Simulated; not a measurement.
## Calculated gradients around a point defect for SiC with arsenic replacing C

Defect: arsenic replacing C, cell charge +1, 48 atoms; a supercell of SiC (wurtzite type, P6_3mc) built from a COD entry, with the ions relaxed around the defect (PBE).

```
CELL_PARAMETERS angstrom
6.15200 0.00000 0.00000
-4.61400 7.99168 0.00000
0.00000 0.00000 10.09600
ATOMIC_POSITIONS crystal
Si 0.16678 0.22227 0.96568
Si 0.16683 0.22251 0.50196
Si 0.16683 0.55560 0.00166
Si 0.16427 0.55687 0.50524
Si 0.16758 0.88910 0.00102
Si 0.16532 0.88628 0.50525
Si 0.66570 0.22100 0.00061
Si 0.66833 0.22430 0.50628
Si 0.66736 0.55657 0.00217
Si 0.67188 0.55787 0.50503
Si 0.66528 0.88815 0.00139
Si 0.66323 0.88523 0.50491
Si 0.35223 0.09558 0.26353
Si 0.33559 0.10909 0.74741
Si 0.36093 0.47984 0.26410
Si 0.33674 0.44879 0.74754
Si 0.32593 0.77347 0.25246
Si 0.33227 0.77702 0.75356
Si 0.78928 0.09326 0.26330
Si 0.82762 0.10853 0.74748
Si 0.83226 0.44355 0.25394
Si 0.83350 0.44486 0.75430
Si 0.84009 0.78191 0.25328
Si 0.83394 0.77800 0.75370
As 0.16872 0.22542 0.18438
C 0.16666 0.22234 0.69021
C 0.16294 0.55702 0.18993
C 0.16434 0.55626 0.69094
C 0.16912 0.88674 0.18948
C 0.16550 0.88688 0.69071
C 0.66617 0.22131 0.19003
C 0.66850 0.22448 0.69040
C 0.67699 0.56228 0.19068
C 0.67063 0.55700 0.69095
C 0.65713 0.88195 0.19030
C 0.66405 0.88592 0.69055
C 0.33561 0.10913 0.44626
C 0.33670 0.10844 0.93339
C 0.33708 0.44915 0.44657
C 0.33773 0.44988 0.93385
C 0.33188 0.77699 0.44013
C 0.33266 0.77730 0.94062
C 0.82762 0.10852 0.44613
C 0.82569 0.10800 0.93369
C 0.83287 0.44400 0.44076
C 0.83270 0.44401 0.94240
C 0.83488 0.77888 0.44053
C 0.83407 0.77844 0.94133
```

Atoms are numbered from 1 in the order listed; like atoms form one site, named after its first atom.

The defect sits at fractional position (0.1687, 0.2254, 0.1844).

All values are calculated (DFT, PBE, plane waves and PAW, scalar-relativistic, 420 eV cutoff, Γ-centred 4×3×2 k-points, Fermi–Dirac smearing 0.01 eV, cell charge +1), not measured.

C_Q = eQV_zz/h, which is 24.18 MHz for Q = 1 b and V_zz = 10²¹ V/m²; η = (V_xx − V_yy)/V_zz.

Moments used: Q(75As) = 311.0 mb. A dash for C_Q marks nuclei without such a moment.

The last gradient column comes from a run on the pure host: its own cell of 4 atoms at the same lattice, PBE, 12×12×7 k-points, ions relaxed with PBE. Small differences can come from the two k-meshes. Its pressure is 3 GPa.

(1) What gradients do the nuclei at and around the defect feel?

Results:

(1) The run is not spin-polarised.

| site | atoms alike | distance (Å) | V_zz (10²¹ V/m²) | η | C_Q (MHz) | V_zz (η) in the pure host |
| --- | --- | --- | --- | --- | --- | --- |
| As | 1 | 0.00 | -1.84 | 0.61 | -13.9 | C 0.20 (0.00) |
| Si13 | 1 | 2.17 | 2.44 | 0.14 | – | 0.34 (0.00) |
| Si19 | 1 | 2.17 | 2.44 | 0.11 | – | 0.34 (0.00) |
| Si15 | 1 | 2.19 | 3.25 | 0.05 | – | 0.34 (0.00) |
| Si1 | 1 | 2.21 | 4.99 | 0.00 | – | 0.34 (0.00) |
| C31 | 1 | 3.07 | -1.19 | 0.78 | – | 0.20 (0.00) |
| C27 | 1 | 3.08 | -0.79 | 0.66 | – | 0.20 (0.00) |
| C40 | 1 | 3.10 | 0.55 | 0.72 | – | 0.20 (0.00) |
| C33 | 1 | 3.12 | -0.59 | 0.79 | – | 0.20 (0.00) |
| C36 | 1 | 5.88 | 0.088 | 0.47 | – | 0.20 (0.00) |
| Si18 | 1 | 6.38 | 0.15 | 0.38 | – | 0.34 (0.00) |

The nearest sites are listed, then the nearest (where missing) and the farthest of each element: 11 of 48 sites, with |V_zz| up to 1.01 on the others.

Against the pure host, among the host's own atoms, the gradient tensor moves most on Si1 at 2.21 Å, by 4.65 along its most changed direction (V_zz from 0.34 to 4.99); on Si18, the farthest listed (6.38 Å), it moves by 0.23. On Si13, Si19, Si15, C31, C27, C40 and C33 the largest value lies along another axis than in the host, so the two V_zz can't be compared directly.

The impurity has 4 Si at 2.17–2.21 Å.

The defect repeats with the cell of 48 atoms, so it feels its images. C31, C36 and Si18 lie about as near to a second image as to the first, so V_zz and η there (zeros too) aren't those beside a lone defect. The shape of the repeated cell lowers the symmetry of the defect's site from 3m to 1, so η and the spread among like neighbours partly reflect the cell. A uniform background compensates the cell's charge. The cell keeps the host's lattice, and with the defect in it the PBE pressure is 12 GPa (in a charged cell this depends on the convention for the mean potential).

The relaxation (5 steps) took 9.2 min of wall time (9.2 min of CPU time) and 1.5 GiB at its peak, on 1 thread of Arm Neoverse V1 (aarch64; 8 cores open to the job, memory cap 3.0 GiB, no GPU), a shared host with a load of 0.3 a core.
